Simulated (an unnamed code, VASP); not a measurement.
# Ga48O71 (V_O): VASP beside the unnamed code

Aim: how closely do two programs agree when they are given the same cell, functional and k mesh? The cell is taken from a series of runs on this material, whose earlier steps may have relaxed, scaled, displaced or heated it; both programs get it as it stands.

Method: plane waves, with VASP 6.6.1 beside it; PBEsol, in the unnamed code.

## 1. The structure

The cell holds 119 atoms: 48 Ga and 71 O. Its edges and angles: a = 12.278 Å, b = 9.142 Å, c = 11.621 Å, α = 90.0°, β = 103.7°, γ = 90.0°. It derives from Ga2O3 (Ga2O3 (C2/m)). Nearest the centre at fractional (0.665, 0.500, 0.555): Ga24 at 1.82 Å, Ga44 at 2.14 Å, Ga28 at 2.14 Å, O92 at 2.52 Å, O113 at 2.77 Å, O90 at 2.77 Å, O110 at 2.82 Å, O87 at 2.82 Å. The cell carries charge +1.

## 2. The unnamed code: single point, PBEsol

The unnamed code runs on its PAW soft_1 files.

A single point takes one fixed geometry, so differences don't come from the geometry; what else differs is listed under the comparison.

The input, input.yaml:

```yaml
crystal:
  checkpoint: "../qp1_M1.relax.run"
  host: checkpoint
total_charge: 1
basis:
  ecutwfc: 420
  xc_grid: 2
hamiltonian:
  xc: pbesol
  pseudopotentials: { kind: paw, paw: { folder: soft_1 }, xc_functional: pbe }
kpoints:
  mp_grid: { grid: [1, 1, 1], shift: [0.25, 0.25, 0.25] }
magnetization:
  spin_polarized: true
  initial_magnetization: 1
  spin_locking: { lock_magnetization: hard }
scf:
  occupations: { method: fixed }
  max_iter: 60
output:
  forces: true
  charged_corrections:
    epsilon: [4.1, 4.2, 4.21]
    static_epsilon: [[11.09, 0.0, -0.77], [0.0, 10.92, 0.0], [-0.77, 0.0, 13.61]]
    defect_position: [0.665274, 0.5, 0.554763]
  eigenvalues: true
  eigenstates: { localisation: true }
  efg: {}
checkpoint:
  read: "../qp1_M1.relax.run"
  write: "../qp1_M1.a0.run"
  compress: false
  write_wavefunctions: false
  write_every: 100000
```

Started as:

```
$ dft run input.yaml --threads 32 --pin off --max-ram 84787MiB --backend cuda --events-out ev --progress --plain --runs-dir out --max-vram 78GiB
```

Numbers of over 12 decimals in the logs are rounded to 6 here.

Log:

```text
crystal.checkpoint: the structure is that of <dir>, a `relax` run, at its step 5: its result, under pbesol at a charge of 1 e; 119 atoms read, 0 with a starting moment; crystal.structure_sha256 for this input is
Engine: dft, aarch64-unknown-linux-gnu
Pseudopotentials: kind: paw
Pseudopotential: Ga, paw, valence charge 13, recommended cutoff 420 eV (normal), soft_1/Ga.paw
Pseudopotential: O, paw, valence charge 6, recommended cutoff 420 eV (normal), soft_1/O.paw
Functional definition: PBEsol
  exchange = pbesol_x
  correlation = pbesol_c
device memory: the entry about to start is reckoned to put 11.2 GiB on a device that reports 169.5 GiB free (of which the cap on the GPU budget leaves the run 78.0 GiB)
GPU FFT provider: cuFFT
GPU libraries: cuBLAS 13.8.1, cuFFT 12.4.0, cuSOLVER 12.3.2
GPU matrix products: emulated (plane waves: as basis.precision tells), large ones in fixed point in workspaces of 1.00 GiB
Crystal: 119 atoms, lattice volume = 1267.197 Å³
Basis set: ecut = 420 eV, 24771 PW (Γ), exchange–correlation on 180×128×160 points (8 copies of the dense FFT grid, shifted against one another)
Bands: 644, of which v1, the nominal top of the filled ones, is band 525 counted from 1 (524 counted from 0)
Symmetry: 1 space group operations
Space group: P1 (ITA 1), of the structure as read, at distance tolerance 1.1e-4 Å
Magnetic group: BNS 1.1 (UNI 1), of the structure as read, at distance tolerance 1.1e-4 Å
k-points: 1
Non-local potential: Ga, projectors of the file, l = 0: 2, l = 1: 2, l = 2: 3, l = 3: 1
Non-local potential: O, projectors of the file, l = 0: 2, l = 1: 2, l = 2: 1
PAW form: soft (Blöchl's): semilocal exchange-correlation on the pseudo side does not see the compensation charge
PAW frozen core: Ga, regenerated for the run's functional, and the local potential with it (the file was generated under x = pbe(κ = 0.804, μ = 0.219515), c = pbe(β = 0.066725))
PAW frozen core: O, regenerated for the run's functional, and the local potential with it (the file was generated under x = pbe(κ = 0.804, μ = 0.219515), c = pbe(β = 0.066725))
PAW one-centre angular grid: Ga, 590 points (default); XC on 64 Gauss nodes
PAW one-centre angular grid: O, 110 points (default); XC on 64 Gauss nodes
Initial density: read from a saved state, or passed on in memory by an earlier SCF of this step, an earlier step, the calling program or the single point that the run made first
Stability of the state it starts from, as read at its close in the collinear treatment: not read negative (Ritz values of 1 − χ₀K, real part plus size of imaginary part, from 1.0 to 1.3, by its mixing steps under no symmetry); read among states of the locked total moment alone; its run was given moments
Starting moments: Σ|m| = 1 μB on 119 of 119 sites; this step starts from the density that it was given
Initial wavefunctions: those read from a saved state, or passed on in memory by an earlier step or the calling program
GPU buffer pool allocated for 460800 grid points (all kernels)
GPU transforms: local potential and band sums: pruned to the plane-wave sphere, on 81×64×80
Functional: x = pbesol(κ = 0.804, μ = 0.123457), c = pbesol(β = 0.046)
SCF iter   1: F=—  HF=-219549.125152 eV  |Δ(HF+E_count)|=         —  Δρ=6.58e-7 (↑6.41e-7 ↓6.58e-7)  dr2=2.27e-8  dr2_m=6.81e-11  M=1.000 μB ∫|m|=1.071 μB  Hψ=3153
preconditioner: auto → Resta (q_TF=auto, 2.644 Å⁻¹)  ε∞=4.7  [insulator: Δε(μ)=1.783 eV  Ē_g=17.537 eV  n_scr=386 (ndim 8)  ℏωp=33.8 eV  f_vac=0.013  ε∞_Penn≈4.7]
spin=Collinear: Resta preconditioning applied to the charge; magnetization (m = ρ↑ − ρ↓) channel mixes plain (no charge-response kernel on spin).
SCF iter   2: F=-219549.125152 eV  HF=-219549.125152 eV  |Δ(HF+E_count)|=   1.37e-9  Δρ=4.65e-7 (↑4.48e-7 ↓4.65e-7)  dr2=1.27e-8  dr2_m=4.32e-11  M=1.000 μB ∫|m|=1.071 μB  Hψ=2331
SCF 1 converged in 2 iterations: F = -219549.125152 eV  dr2 = 1.27e-8
  greatest PAW one-centre occupation: 0.998 electrons in one spin orbital (limit 2), on the Ga atom at site 63 (counted from 0), in its partial waves of l = 2
SCF converged after 2 iterations
Stability checked in part: among states of this total moment the steps that led to this state did not find it unstable. No probe was made; neither looks for a lower state of another moment (fixed_total_moment; see scf.lower_state_search)
Magnetization: 1.0000 μB (525.0000 up, 524.0000 down)
Absolute magnetization: 1.0617 μB (∫|ρ↑−ρ↓|, with the PAW one-centre terms)
Spin contamination: 0.0019 ħ² per cell (⟨S²⟩ above its minimum at these occupations)
Per-site moments (μB) at R_I (Å): [(7.946981837034283e-5, 0.803985), (0.000456492, 0.799938), (6.99815845167997e-5, 0.802656), (9.790470769947059e-5, 0.800318), (3.227885471800756e-5, 0.759022), (1.722533702739166e-5, 0.758816), (0.000147441, 0.758886), (-4.946040487225751e-6, 0.760014), (0.000868996, 0.760560
Free energy (F): -219549.125152 eV
Harris-Foulkes:  -219549.125152 eV  (|F-HF|=2.30e-9)
Internal energy: -219549.125152 eV  (E = F + TS)
E sigma→0 (E₀):  -219549.125152 eV
Fermi energy:    9.289299 (↑ 9.289299, ↓ 7.803865) eV
--- Per-component energies (eV) ---
  E_band       = -1482.597401
  E_kinetic    = 17329.828563
  E_local      = -84584.452908  (includes V_loc(G=0)·N_el)
  E_nonlocal   = -392.029987
  E_hartree    = 49298.918616
  E_xc         = -7957.117042
  E_vxc        = -9046.529262  (∫ρ·V_xc dr)
  E_paw        = -105293.044183  (= ΣΔE_a)
  E_vpaw       = -23387.291513  (= ΣTr[D̂ρ^β])
  E_aug_tail   = 0.043674  (compensation charges beyond the density's cutoff)
  E_ewald      = -87995.200324
  E_core_change = 43.928439  (= ΣΔE_core)
  E_smearing   = -0.000000  (= −TS)
  E_closure    = -0.000000  (closes the sum)
  E_deformation_potential = 16.966714  (in the stress; not in F)
  Σ components = -219549.125152   (vs F -219549.125152, Δ=0.00e0)
--- Forces (eV/Å), atoms counted from 1 ---
  atom   1  Ga     0.00118880    -0.00021218     0.00357903
  atom   2  Ga    -0.00031522    -0.00092388     0.00257327
  atom   3  Ga     0.00037351    -0.00094359     0.00001835
  atom   4  Ga     0.00059658     0.00157706     0.00484305
  atom   5  Ga     0.00125641     0.00037258    -0.00037570
  atom   6  Ga    -0.00078329     0.00015193     0.00098804
  [... 113 more lines of this table ...]
  max |Σ_I F_I| component: 9.71e-5 eV/Å
--- PAW observables at the nuclei: V_zz in 10²¹ V/m², potentials from the cell's mean, atoms counted from 1 ---
  atom   1  Ga V_zz =    +2.387265   η = 0.4459   by run symmetry: allowed
            electrostatic potential = -4133.302279 V   contact ρ = 191118.712617 e/Å³   contact ρ_s (e/Å³): all electrons +0.025907, valence +0.025567
  atom   2  Ga V_zz =    +2.709195   η = 0.1364   by run symmetry: allowed
            electrostatic potential = -4133.287657 V   contact ρ = 191118.892355 e/Å³   contact ρ_s (e/Å³): all electrons +0.103275, valence +0.101958
  atom   3  Ga V_zz =    +2.369323   η = 0.3623   by run symmetry: allowed
            electrostatic potential = -4133.315881 V   contact ρ = 191118.726464 e/Å³   contact ρ_s (e/Å³): all electrons +0.008382, valence +0.008304
  [... 232 more lines of this table ...]
--- Charged-cell corrections in eV (Makov–Payne, q = +1.000 e, ε = [4.100, 4.200, 4.210] of the electrons, [[11.090, 0.000, -0.770], [0.000, 10.920, 0.000], [-0.770, 0.000, 13.610]] with the ions) ---
  F (periodic)     = -219549.125152  (uncorrected; the corrections below are reported, never added to it)
  E_corr1          = +0.443450  (monopole, q²α_M/2ε̄L, of the cell on which ε is isotropic)
  F Makov-Payne    = n/a  (the rows are of the electrons' constant alone; dft place-levels tells what screens the charge)
  no potential alignment in this run, which stands beside a crystal: run the host's input off dft write-host-input, and read the two finished runs by dft place-levels (neither reads a slab, a wire or a sheet, whose cell leaves a vacuum)
--- Band table (eV) ---
  k-point 0 ↑: bands = ["-10.9481", "-10.7517", "-10.6955", "-10.6079", "-10.5235", "-10.4068", "-10.3548", "-10.2710", "-10.2112", "-10.2082", "-10.1521", "-10.0823", "-10.0442", "-9.9972", "-9.9931"
  k-point 0 ↓: bands = ["-10.9396", "-10.7437", "-10.6899", "-10.5981", "-10.5166", "-10.3982", "-10.3489", "-10.2649", "-10.2013", "-10.1972", "-10.1416", "-10.0739", "-10.0372", "-9.9891", "-9.9800"
```

Elapsed: 7.4 s, on 1 × NVIDIA GB200 (shared by up to 2 runs) with 32 threads of Arm Neoverse V2, shared host; peak memory 2.7 GiB.

## 3. VASP: single point, PBEsol

The same cell, functional and mesh now go to VASP, with its own data sets.

Lines of VASP's logs that name or quote its potential files are left out.

The input, INCAR:

```
SYSTEM = Ga48O71
PREC = Accurate
ENCUT = 520
EDIFF = 1E-06
NELM = 200
ISMEAR = 0
SIGMA = 0.01
LREAL = Auto
ALGO = Normal
GGA = PS
NELECT = 1049
NBANDS = 608
ISPIN = 2
MAGMOM = 0 0 0 0 0 0 0 -0 0 0 0 0 0 0 0 0 0 -0 0 0 0 0 0 0.05 0 -0 0 0.01 0 -0 0 0 0 0 0 0 0 0 0 0 0 0 0 0.01 0 -0 0 0 0 0 0 0 0 0 0 0 0 0 0 0 0 0 0 0 0 0 0 -0 0 0.01 0 0 0 0.06 0 0 0 0 0 0.03 0 0 0 0.01 0 0 0.01 0 0 0.01 0 0.02 0 0 0 0 0.06 0 0 0 0 0 0 0 0 0 0.01 0 0 0.01 0 0 0.01 0 -0 0 0.01 0 0
LORBIT = 11
LWAVE = .FALSE.
LCHARG = .FALSE.
ISIF = 2
ISYM = 0
NUPDOWN = 1
LASPH = .TRUE.
GGA_COMPAT = .FALSE.
NCORE = 4
```

The input, POSCAR:

```
Ga48O71
1.0
   12.2779538692      0.0000000000      0.0078670104
    0.0000000000      9.1418962433      0.0000000000
   -2.7604544928      0.0000000000     11.2879176179
Ga O
48 71
Direct
    0.3415700000      0.9996900000      0.3422300000
    0.8409200000      0.1663600000      0.3434000000
[... 5 atom lines left out ...]
    0.5909000000      0.1671400000      0.3985400000
[... 1 atom line left out ...]
    0.8437600000      0.1644300000      0.8462200000
[... 1 atom line left out ...]
    0.6595500000      0.9996600000      0.6573800000
    0.4095600000      0.1658800000      0.6014900000
[... 3 atom lines left out ...]
    0.3408100000      0.3333700000      0.3421500000
    0.8417100000      0.4996600000      0.3407600000
[... 1 atom line left out ...]
    0.6589900000      0.3332000000      0.1570800000
[... 3 atom lines left out ...]
    0.5936200000      0.4996700000      0.3984100000
[... 1 atom line left out ...]
    0.8435500000      0.4996900000      0.8402500000
[... 1 atom line left out ...]
    0.6574800000      0.3194900000      0.6698000000
    0.4087700000      0.4996800000      0.6011800000
    0.9103000000      0.3329700000      0.6008400000
[... 1 atom line left out ...]
    0.5898700000      0.4996600000      0.8967900000
    0.3408000000      0.6659900000      0.3421400000
    0.8409200000      0.8330200000      0.3434000000
[... 1 atom line left out ...]
    0.6590100000      0.6661700000      0.1570700000
[... 3 atom lines left out ...]
    0.5908800000      0.8322200000      0.3985000000
[... 1 atom line left out ...]
    0.8437800000      0.8349600000      0.8461700000
[... 1 atom line left out ...]
    0.6574800000      0.6798800000      0.6697700000
    0.4095700000      0.8334900000      0.6014700000
    0.9102900000      0.6663700000      0.6008100000
[... 9 atom lines left out ...]
    0.6733200000      0.1666400000      0.2823500000
[... 11 atom lines left out ...]
    0.6740800000      0.1632600000      0.7857600000
[... 1 atom line left out ...]
    0.6656200000      0.1676900000      0.5567500000
[... 3 atom lines left out ...]
    0.5048000000      0.3344600000      0.3735100000
[... 5 atom lines left out ...]
    0.6732500000      0.4996700000      0.2787900000
[... 2 atom lines left out ...]
    0.3340400000      0.4996800000      0.4449000000
    0.8318900000      0.3348300000      0.4451100000
    0.0046500000      0.4996900000      0.8704300000
    0.5046000000      0.3326700000      0.8686600000
    0.4981900000      0.3341100000      0.6243100000
    0.9964300000      0.4996800000      0.6280200000
[... 1 atom line left out ...]
    0.8227800000      0.3369200000      0.7140900000
[... 1 atom line left out ...]
    0.6695200000      0.4997100000      0.7724200000
[... 2 atom lines left out ...]
    0.8341100000      0.3343000000      0.9427900000
[... 1 atom line left out ...]
    0.5048000000      0.6648700000      0.3735300000
[... 5 atom lines left out ...]
    0.6733200000      0.8327800000      0.2823200000
[... 3 atom lines left out ...]
    0.8319200000      0.6645300000      0.4450700000
[... 1 atom line left out ...]
    0.5046200000      0.6666600000      0.8686700000
    0.4981700000      0.6652600000      0.6242400000
[... 2 atom lines left out ...]
    0.8228000000      0.6623900000      0.7140900000
[... 1 atom line left out ...]
    0.6740600000      0.8361200000      0.7857300000
[... 1 atom line left out ...]
    0.6655700000      0.8316600000      0.5567100000
[... 1 atom line left out ...]
    0.8341200000      0.6651200000      0.9427600000
```

The input, KPOINTS:

```
Points of the shifted mesh
1
Reciprocal
 0.2500000000  0.2500000000  0.2500000000 1
```

Potentials, in the order of the species: Ga_d and O (PBE family, release 64).

Started as:

```
$ mpirun -np 16 vasp_std
```

Log:

```text
[banner, memory and clock lines left out]
running   16 mpi-ranks, on    1 nodes
[...]
|                                                                             |
|               ----> ADVICE to this user running VASP <----                  |
|                                                                             |
|     You enforced a specific xc type in the INCAR file but a different       |
|     [... a line on the potential file left out ...]
|     I HOPE YOU KNOW WHAT YOU ARE DOING!                                     |
|                                                                             |

 LDA part: xc-table for (Slater+PW92), standard interpolation
 POSCAR, INCAR and KPOINTS ok, starting setup
[...]
entering main loop
       N       E                     dE             d eps       ncg     rms          rms(c)
DAV:   1     0.243896081205E+05    0.24390E+05   -0.34711E+05  2432   0.317E+03
DAV:   2     0.550369898679E+04   -0.18886E+05   -0.17990E+05  2432   0.949E+02
DAV:   3    -0.332909270333E+02   -0.55370E+04   -0.52471E+04  3008   0.358E+02
DAV:   4    -0.793732503972E+03   -0.76044E+03   -0.74470E+03  2904   0.138E+02
DAV:   5    -0.856963827898E+03   -0.63231E+02   -0.62724E+02  3624   0.424E+01BRMIX: very serious problems
 the old and the new charge density differ
 old charge density:  1050.00000 new 1049.00000
    0.554E+01
DAV:   6    -0.761023932298E+03    0.95940E+02   -0.38183E+02  4336   0.656E+01    0.167E+01
DAV:   7    -0.763416600591E+03   -0.23927E+01   -0.48437E+01  2776   0.115E+01    0.119E+01
DAV:   8    -0.762683329968E+03    0.73327E+00   -0.88756E+00  3592   0.152E+01    0.379E+00
DAV:   9    -0.762356933955E+03    0.32640E+00   -0.22384E+00  3288   0.785E+00    0.145E+00
[...]
DAV:  18    -0.762382947007E+03   -0.15797E-05   -0.93573E-05  3648   0.406E-02    0.805E-03
DAV:  19    -0.762382948390E+03   -0.13832E-05   -0.36019E-05  3408   0.162E-02    0.578E-03
DAV:  20    -0.762382948018E+03    0.37151E-06   -0.22363E-06  1760   0.190E-02
   1 F= -.76238295E+03 E0= -.76238295E+03  d E =-.259871E-15  mag=     1.0000
```

Parts of OUTCAR (step 3):

```text
 magnetization (x)
# of ion       s       p       d       tot
------------------------------------------
    1        0.000  -0.000   0.000   0.000
    2        0.001   0.000   0.000   0.001
    3        0.000   0.000   0.000   0.000
    4        0.000   0.000   0.000   0.000
    5        0.000  -0.000   0.000   0.000
    6        0.000  -0.000   0.000   0.000
[...]
117        0.001   0.010   0.000   0.011
  118        0.000   0.000   0.000   0.000
  119        0.000   0.001   0.000   0.001
--------------------------------------------------
tot          0.165   0.408   0.027   0.600
```

The run ends at a pressure of -0.92 GPa, with forces up to 0.037 eV/Å.

## 4. Differences

Known differences besides the potentials themselves: VASP starts from the moments at which the unnamed code ended; fixed occupations in the unnamed code, narrow Gaussian smearing in VASP; the cutoff is 420 eV in the unnamed code and 520 eV in VASP (PREC = Accurate, projectors in real space); the unnamed code makes its cores anew for this functional, VASP keeps those of its PBE data sets; site moments are counted in spheres of each program's own size. Total energies have different zeros and are not compared.

Both answers:

| quantity | unnamed code | VASP | difference |
| --- | --- | --- | --- |
| total moment, fixed by the input (μB) | 1.00 | 1.00 | 0.00 |
| moment on Ga24 (μB) | 0.05 | 0.21 | -0.16 |
| moment on O74 (μB) | 0.06 | 0.06 | 0.00 |
| moment on O97 (μB) | 0.06 | 0.05 | 0.00 |

The largest component of a force difference here is 27 meV/Å. The cell carries a charge of +1 e against a uniform background, so its pressure also hangs on how the neutralising background is counted, and in a defect's cell a gap may be the spacing between its levels. The two runs ended with unlike total or site moments, perhaps in different magnetic states; the other differences may follow from that, so they don't measure the programs' precision.

## 5. Outcome

```yaml
difference_in_moment_on_ga24_single_point_pbesol: -0.16 μB
```

The difference in moment on Ga24 is -0.16 μB (single point, PBEsol). The runs of the single point, PBEsol pair ended with unlike moments, so it says little about numerical agreement. What causes the difference of the single point, PBEsol pair stays open here. How closely two codes agree says nothing of how well the functional describes the real material.

[Lines on the potential files, build, host, timing and source positions are cut from VASP's logs without a mark.]

[Logs are printed without paths, hosts, clocks, repeated set-up lines and the standing remarks that a program may print on its own settings, such as how far it seeks lower states.]

[Hosts, paths, dates, database ids (printed as entryN), source tags and the programs' standing remarks are cut or masked in the printed files.]

[VASP runs that did not converge can be left out without a line of their own.]
